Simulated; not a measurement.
# CsH, space group Fm-3m: a comparison of functionals at one structure

Run with the Python package of the program (0.2.0).

`csh.py`:
```python
"""Functional comparison for CsH (totals differ with the potentials too)."""

import warnings

import dft as az


def main() -> None:
    warnings.simplefilter("ignore", az.DeckWarning)

    crystal = (
        az.Lattice.of((0.0, 3.188, 3.188), (3.188, 0.0, 3.188), (3.188, 3.188, 0.0))
        .atom("Cs", (0.0, 0.0, 0.0))
        .atom("H", (0.5, 0.5, 0.5))
    )

    calc = crystal.calculation()
    calc = calc.basis(450)
    calc = calc.kpoints(5, 5, 5, center="gamma")
    calc = calc.occupations("Fixed").band_table()

    rows = []
    for value in ["pbesol", "blyp", "lda"]:
        r = calc.functional(value).run(threads=1).report
        rows.append((value, r["free_energy_ev"] / len(r["lattice"]["sites"]), r["n_iterations"], r["gap_by_band_count_ev"], r["n_kpoints"]))

    print("  functional   F/atom (eV)    iterations  gap by band count (eV)      k-points")
    for row in rows:
        print(f"{str(row[0]):>12s}  {row[1]:12.5f}  {row[2]:12d}  {row[3]:22.3f}  {row[4]:12d}")


if __name__ == "__main__":
    main()
```

```console
$ python csh.py
  functional   F/atom (eV)    iterations  gap by band count (eV)      k-points
      pbesol   -2800.89727             6                   2.638            10
        blyp   -2852.84344             6                   2.902            10
         lda   -2760.44612             6                   2.479            10
```

Notes:
- Along an axis with an odd division the mesh misses the point at one half; a gap read on a finite mesh is an upper bound on this functional's gap.
- Semilocal gaps usually lie well under measured ones.
- The structure is a deposited one; some such entries were measured under pressure or heat, so a shift against it needn't be the functional's error alone.
- Levels are Kohn-Sham eigenvalues on this mesh, without spin-orbit coupling.
- Total energies of different functionals can't be compared; pressures, moments and gaps at this one structure can.
- Hardware and time: 3.6 s on 1 thread of Arm Neoverse N1 (shared host), peak memory 0.33 GiB.

(Lines on the test bed's own set-up are left out of the output.)
